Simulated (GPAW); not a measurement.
# BaTe (Fm-3m) in GPAW: equation of state

Aim: energy against volume of BaTe in PBE, for its equilibrium volume and stiffness.

Everything below comes from runs of GPAW 26.7.0. Logs are shortened: lines on timing, memory, paths and dates and some standing lists are left out, and cuts for length are marked. The log counts tension as positive stress, the text compression.

**1. Starting point**

Symmetry: Fm-3m, No. 225, cubic system. Conventional cell: a = 6.820 Å, b = 6.820 Å, c = 6.820 Å, α = 90.00°, β = 90.00°, γ = 90.00°. Ba (site symmetry m-3m) has 6 Te at 3.41 Å as nearest neighbours. Around Te (site symmetry m-3m) lie 6 Ba at 3.41 Å.

**2. Equation of state, PBE**

File run.py:

```python
from ase import Atoms
from ase.eos import EquationOfState
from ase.io import Trajectory
from ase.units import GPa
from gpaw import GPAW, PW

atoms = Atoms(['Ba', 'Te'],
              cell=[[0.0, 3.41, 3.41],
                    [3.41, 0.0, 3.41],
                    [3.41, 3.41, 0.0]],
              scaled_positions=[[0.0, 0.0, 0.0],
                                [0.5, 0.5, 0.5]],
              pbc=True)

traj = Trajectory('eos.traj', 'w')
volumes, energies = [], []
for x in [0.94, 0.96, 0.98, 1.0, 1.02, 1.04, 1.06]:
    a = atoms.copy()
    a.set_cell(atoms.cell * x**(1 / 3), scale_atoms=True)
    calc = GPAW(mode=PW(600),
                xc='PBE',
                kpts={'size': (7, 7, 7), 'gamma': True},
                occupations={'name': 'fermi-dirac', 'width': 0.05},
                nbands=16,
                convergence={'density': 1e-05, 'energy': 1e-05},
                maxiter=150,
                txt=f'eos-{x:.2f}.txt')
    a.calc = calc
    energies.append(a.get_potential_energy(force_consistent=True))
    volumes.append(a.get_volume())
    p = -a.get_stress()[:3].mean() / GPa
    calc.write(f'eos-{x:.2f}.gpw')
    traj.write(a)
    print(f'{x:.2f} {volumes[-1]:10.4f} A^3 {energies[-1]:14.6f} eV {p:9.3f} GPa', flush=True)

v0, e0, B = EquationOfState(volumes, energies, eos='birchmurnaghan').fit()
print(f'V0 = {v0:.4f} A^3, E0 = {e0:.6f} eV, B0 = {B / GPa:.2f} GPa')
```

Potentials or basis: GPAW PAW data sets (gpaw-data 1.2.1), pw.

On the command line:

```sh
> OMP_NUM_THREADS=1 python run.py
```

The program printed:

```text
__  _  _
 | _ |_)|_||  |
 |__||  | ||/\| - 26.7.0

Input parameters:
  mode=PW(ecut=600.0),
  convergence={'density': 1e-05, 'energy': 1e-05},
  kpts=MonkhorstPack(size=(7, 7, 7), gamma=True),
  maxiter=150,
  nbands=16,
  occupations=Occupations(name='fermi-dirac', width=0.05),
  xc=XC(name='PBE')

Diagonalizing LCAO Hamiltonian
Converting LCAO to pw mode

                  Te

       Ba

Atoms  # Å, Bohr magnetons
|   | symbol |        x |        y |        z |    initial magnetic moments |
|---|--------|----------|----------|----------|-----------------------------|
| 0 |     Ba | 0.000000 | 0.000000 | 0.000000 | ( 0.0000,  0.0000,  0.0000) |
| 1 |     Te | 3.340389 | 3.340389 | 3.340389 | ( 0.0000,  0.0000,  0.0000) |

Unit cell  # Å
| periodic |        x |        y |        z |  lengths |    angles |
|----------|----------|----------|----------|----------|-----------|
|      yes | 0.000000 | 3.340389 | 3.340389 | 4.724023 | 60.000000 |
|      yes | 3.340389 | 0.000000 | 3.340389 | 4.724023 | 60.000000 |
|      yes | 3.340389 | 3.340389 | 0.000000 | 4.724023 | 60.000000 |

Number of symmetries: 48
Symmetry operations  # r_c * U_cc + t_c -> r_c
|    | kind |            matrix            |
|----|------|------------------------------|
|  0 |  σ   |  1, 0, 0,  1, 0,-1,  1,-1, 0 |
|  1 |  C2  |  1, 0, 0,  1,-1, 0,  1, 0,-1 |
|  2 |  E   |  1, 0, 0,  0, 1, 0,  0, 0, 1 |
|  3 |  σ   |  1, 0, 0,  0, 0, 1,  0, 1, 0 |
|  4 |  C4  |  1, 0,-1,  1, 0, 0,  1,-1, 0 |
|  5 |  S6  |  1, 0,-1,  1,-1, 0,  1, 0, 0 |
|  6 |  σ   |  1, 0,-1,  0, 1,-1,  0, 0,-1 |
|  7 |  C3  |  1, 0,-1,  0, 0,-1,  0, 1,-1 |
|  8 |  S6  |  1,-1, 0,  1, 0, 0,  1, 0,-1 |
|  9 |  C4  |  1,-1, 0,  1, 0,-1,  1, 0, 0 |
| 10 |  C3  |  1,-1, 0,  0,-1, 1,  0,-1, 0 |
| 11 |  σ   |  1,-1, 0,  0,-1, 0,  0,-1, 1 |
| 12 |  σ   |  0, 1, 0,  1, 0, 0,  0, 0, 1 |
| 13 |  C4  |  0, 1, 0,  0, 1,-1, -1, 1, 0 |
| 14 |  C3  |  0, 1, 0,  0, 0, 1,  1, 0, 0 |
| 15 |  S6  |  0, 1, 0, -1, 1, 0,  0, 1,-1 |
| 16 |  C2  |  0, 1,-1,  1, 0,-1,  0, 0,-1 |
| 17 |  σ   |  0, 1,-1,  0, 1, 0, -1, 1, 0 |
| 18 |  S4  |  0, 1,-1,  0, 0,-1,  1, 0,-1 |
| 19 |  C4  |  0, 1,-1, -1, 1, 0,  0, 1, 0 |
| 20 |  C3  |  0, 0, 1,  1, 0, 0,  0, 1, 0 |
| 21 |  σ   |  0, 0, 1,  0, 1, 0,  1, 0, 0 |
| 22 |  S6  |  0, 0, 1,  0,-1, 1, -1, 0, 1 |
| 23 |  C4  |  0, 0, 1, -1, 0, 1,  0,-1, 1 |
| 24 |  S4  |  0, 0,-1,  1, 0,-1,  0, 1,-1 |
| 25 |  C3  |  0, 0,-1,  0, 1,-1,  1, 0,-1 |
| 26 |  C2  |  0, 0,-1,  0,-1, 0, -1, 0, 0 |
| 27 |  S6  |  0, 0,-1, -1, 0, 0,  0,-1, 0 |
| 28 |  S4  |  0,-1, 1,  1,-1, 0,  0,-1, 0 |
| 29 |  C4  |  0,-1, 1,  0, 0, 1, -1, 0, 1 |
| 30 |  C2  |  0,-1, 1,  0,-1, 0,  1,-1, 0 |
| 31 |  σ   |  0,-1, 1, -1, 0, 1,  0, 0, 1 |
| 32 |  C3  |  0,-1, 0,  1,-1, 0,  0,-1, 1 |
| 33 |  S6  |  0,-1, 0,  0, 0,-1, -1, 0, 0 |
| 34 |  S4  |  0,-1, 0,  0,-1, 1,  1,-1, 0 |
| 35 |  C2  |  0,-1, 0, -1, 0, 0,  0, 0,-1 |
| 36 |  C2  | -1, 1, 0,  0, 1, 0,  0, 1,-1 |
| 37 |  S6  | -1, 1, 0,  0, 1,-1,  0, 1, 0 |
| 38 |  S4  | -1, 1, 0, -1, 0, 1, -1, 0, 0 |
| 39 |  C3  | -1, 1, 0, -1, 0, 0, -1, 0, 1 |
| 40 |  S6  | -1, 0, 1,  0, 0, 1,  0,-1, 1 |
| 41 |  C2  | -1, 0, 1,  0,-1, 1,  0, 0, 1 |
| 42 |  C3  | -1, 0, 1, -1, 1, 0, -1, 0, 0 |
| 43 |  S4  | -1, 0, 1, -1, 0, 0, -1, 1, 0 |
| 44 |  C2  | -1, 0, 0,  0, 0,-1,  0,-1, 0 |
| 45 |  i   | -1, 0, 0,  0,-1, 0,  0, 0,-1 |
| 46 |  σ   | -1, 0, 0, -1, 1, 0, -1, 0, 1 |
| 47 |  C2  | -1, 0, 0, -1, 0, 1, -1, 1, 0 |

BZ-sampling:
  Number of BZ points: 343
  Number of IBZ points: 20

  Monkhorst-Pack size: [7, 7, 7]
  Monkhorst-Pack shift: [0, 0, 0]

K-points  # in reciprocal-cell coordinates
|     |                                coordinates |     weight |
|-----|--------------------------------------------|------------|
|   0 | (  0.00000000,   0.00000000,   0.00000000) | 0.00291545 |
|   1 | (  0.14285714,   0.14285714,   0.00000000) | 0.01749271 |
|   2 | (  0.14285714,   0.14285714,   0.14285714) | 0.02332362 |
|   3 | (  0.28571429,   0.14285714,   0.14285714) | 0.03498542 |
|   4 | (  0.28571429,   0.28571429,   0.00000000) | 0.01749271 |
|   5 | (  0.28571429,   0.28571429,   0.14285714) | 0.06997085 |
|   6 | (  0.28571429,   0.28571429,   0.28571429) | 0.02332362 |
|   7 | (  0.42857143,  -0.28571429,  -0.28571429) | 0.03498542 |
|   8 | (  0.42857143,   0.28571429,  -0.42857143) | 0.13994169 |
|   9 | (  0.42857143,   0.28571429,  -0.28571429) | 0.06997085 |
| ... |                                            |            |
|  19 | (  0.42857143,   0.42857143,   0.42857143) | 0.02332362 |

Plane wave coefficients: 2521
Cutoff: 600.0 eV

Spin-components: 1 (collinear spins)
Bands:           16
Projectors:      11
Spin-degeneracy: 2
Datatype:        complex128

Parallelization:
  kpt:    1
  domain: 1
  band:   1

Density:
  Valence electrons: 16.0
  Components: 1
  Grid points: [27 27 27]
  Charge: 0.0  # |e|

Potential:
  Grid points: [27 27 27]

species:
  Ba:
    name:    Barium
    Z:       56.0
    valence: 10
    core:    46
    charge:  0.0  # [|e|]
    compensation charges:
      type: gauss
      rc: 0.37  # [Å]
      lmax: 2
    cutoffs:
      filter: 2.06  # [Å]
      core: 2.33  # [Å]
    projectors
    | kind |    occ | energy [eV] | rcut [Å] |
    |------|--------|-------------|----------|
    |   5s |  2.000 |     -33.644 |    1.164 |
    |   6s |  2.000 |      -3.229 |    1.164 |
    |   5p |  6.000 |     -18.744 |    1.164 |
    |    p |        |       0.000 |    1.164 |
    |    d |        |       0.000 |    1.164 |
    |    d |        |      27.211 |    1.164 |

    Using partial waves for Ba as LCAO basis

  Te:
    name:    Tellurium
    Z:       52.0
    valence: 6
    core:    46
    charge:  0.0  # [|e|]
    compensation charges:
      type: gauss
      rc: 0.36  # [Å]
      lmax: 2
    cutoffs:
      filter: 2.09  # [Å]
      core: 3.17  # [Å]
    projectors
    | kind |    occ | energy [eV] | rcut [Å] |
    |------|--------|-------------|----------|
    |   5s |  2.000 |     -15.089 |    1.180 |
    |   5p |  4.000 |      -5.955 |    1.196 |
    |    s |        |      12.123 |    1.180 |
    |    p |        |      21.256 |    1.196 |
    |    d |        |       0.000 |    1.238 |

    Using partial waves for Te as LCAO basis

Reference energy: -406068.525945  # eV

eigensolver:
  PPCG
  Converge bands: occupied
  niter=2

density mixing:
  MSR1-Mixer
  Pratt-step length: 0.05
  Maximum mixing coefficient: 0.75
  Old densities: 10
  SVD Regularization: 0.005
  Good broyden scale: 1.0
  Trust region scale: 1.0
  Backstep threshold: 4.0
  History deletion threshold: 6.0
  Fourier metric: weight=20.0, sigma=0.015

occupation numbers:
  Fermi-Dirac:
    width: 0.0500  # eV

poisson solver:
  ecut: 4800.0  # eV

xc functional:
  name: PBE with 2 nearest neighbor stencil

convergence criteria:
[... 6 lines left out ...]
|iter     | |      energy | eigst |  dens |
|---------|-|-------------|-------|-------|
|iter:   1| |   -8.465527 | -0.13 |       |
|iter:   2| |   -8.472834 | -1.98 | -1.16 |
|iter:   3| |   -8.397394 | -2.47 | -1.20 |
|iter:   4| |   -8.397691 | -3.27 | -1.65 |
|iter:   5| |   -8.398540 | -4.70 | -2.21 |
|iter:   6| |   -8.398653 | -5.39 | -2.78 |
|iter:   7| |   -8.398655c| -6.96 | -3.77 |
|iter:   8| |   -8.398656c| -7.75c| -4.22 |
|iter:   9| |   -8.398656c| -8.26c| -5.06c|

Converged in 9 steps
Energy contributions relative to reference atoms: (reference = -406068.525945)

Energy contributions:
  Kinetic:          27.123127
  Coulomb:         -23.443697
  Zero:              0.135433
  External:          0.000000
  Xc:              -12.213518
  Entropy:          -0.000000
  Spinorbit:         0.000000
  ----------------------------
  Free energy:      -8.398656
  Extrapolated:     -8.398656

dipole moment: (-40.422831, -40.422831, -40.422831)  # |e|*Ang

Fermi level: 6.563
Eigenvalues  # (at kpt = [0.000, 0.000, 0.000])
| band index |      eig [eV] | occ [0-2] |
|------------|---------------|-----------|
|          0 |       -20.680 |     2.000 |
|          1 |        -5.901 |     2.000 |
|          2 |        -5.901 |     2.000 |
|          3 |        -5.901 |     2.000 |
|          4 |        -3.881 |     2.000 |
|          5 |         5.961 |     2.000 |
|          6 |         5.961 |     2.000 |
|          7 |         5.961 |     2.000 |
|          8 |         8.783 |     0.000 |
|          9 |         8.783 |     0.000 |
|         10 |         8.783 |     0.000 |
|         11 |         9.490 |     0.000 |
|         12 |         9.563 |     0.000 |
|         13 |         9.563 |     0.000 |
|         14 |        12.860 |     0.000 |
|         15 |        19.929 |     0.000 |

Gap: 1.235 eV
Transition (v -> c):
  (s=0, k=0, n=7, [0.00, 0.00, 0.00]) -> (s=0, k=16, n=8, [0.43, 0.43, 0.00])
Direct/indirect transitions are different
Direct gap: 1.600 eV
Transition at: (s=0, k=16, n=7, [0.43, 0.43, 0.00])

Stress tensor  # eV/Ang^3
|         x |         y |         z |
|-----------|-----------|-----------|
| -0.044974 |  0.000000 |  0.000000 |
|  0.000000 | -0.044974 |  0.000000 |
|  0.000000 |  0.000000 | -0.044974 |

# Writing to eos-0.94.gpw (mode='')
```

It took 93 s on 1 thread of Arm Neoverse V2, shared host; peak memory 0.29 GiB.

Results:

```
Equilibrium volume : 44.34 Å³/atom (rough: see the caveat)
Bulk modulus       : 28 GPa (rough)
```

Energy against volume, from the lowest point:
```tsv
volume (Å³/atom)	energy (meV/atom)
37.273	124.46
38.066	91.67
38.859	64.37
39.652	41.98
40.445	24.06
41.238	10.19
42.031	0.00
```

Caveat: the minimum lies near or beyond the end of the volumes run. Spin-orbit coupling is left out, which matters for the levels of Ba, Te.
